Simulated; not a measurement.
CrBr2:

```
Br Cr
1.0
     3.74467   -1.83106    0.00000
     3.74467    1.83106    0.00000
    -0.72685    0.00000    6.46595
Br Cr
2 1
Cartesian
  2.0956 0.0000 4.9579
  4.6669 0.0000 1.5080
  0.0000 0.0000 0.0000
```

The cell is a database's computed one.

Program: an electronic-structure code. Alike in all runs: task projected density of states; potentials or basis built-in PAW; spin collinear, ferromagnetic start; cell as given; k mesh 8 × 8 × 4; cutoff (eV) 500; smearing fermi-dirac 0.05 eV.

Order these runs on this cell by their band gap on the k mesh, lowest first.
A. level r2SCAN+U; U Cr d U = 6 eV; hubbard projectors ortho-atomic (the default); double counting fll (the default)
B. level r2SCAN+U; U Cr d U = 1 eV; hubbard projectors ortho-atomic (the default); double counting fll (the default)
C. level r2SCAN+U; U Cr d U = 3 eV; hubbard projectors ortho-atomic (the default); double counting fll (the default)
D. level r2SCAN
E. level r2SCAN+U; U Cr d U = 2 eV; hubbard projectors ortho-atomic (the default); double counting fll (the default)

D (1.07 eV), B (1.50 eV), E (1.86 eV), C (2.17 eV), A (2.92 eV).

Caveats: the magnetic or orbital state may not be the lowest; the density of states is complete only up to the lowest level of the last band computed.

A k mesh can miss the band edges.

Time and hardware: 5 timed runs behind this (inputs of 3 atoms) needed 1.7 to 4.7 min of wall time each (median 1.9 min), on 2 threads of Arm Neoverse N1. Launch command: `dft run input.yaml --threads 2 --pin off --max-ram 5632MiB --backend cpu --events-out ev --progress --plain --runs-dir out`. The hosts were shared, and the program was a development build.
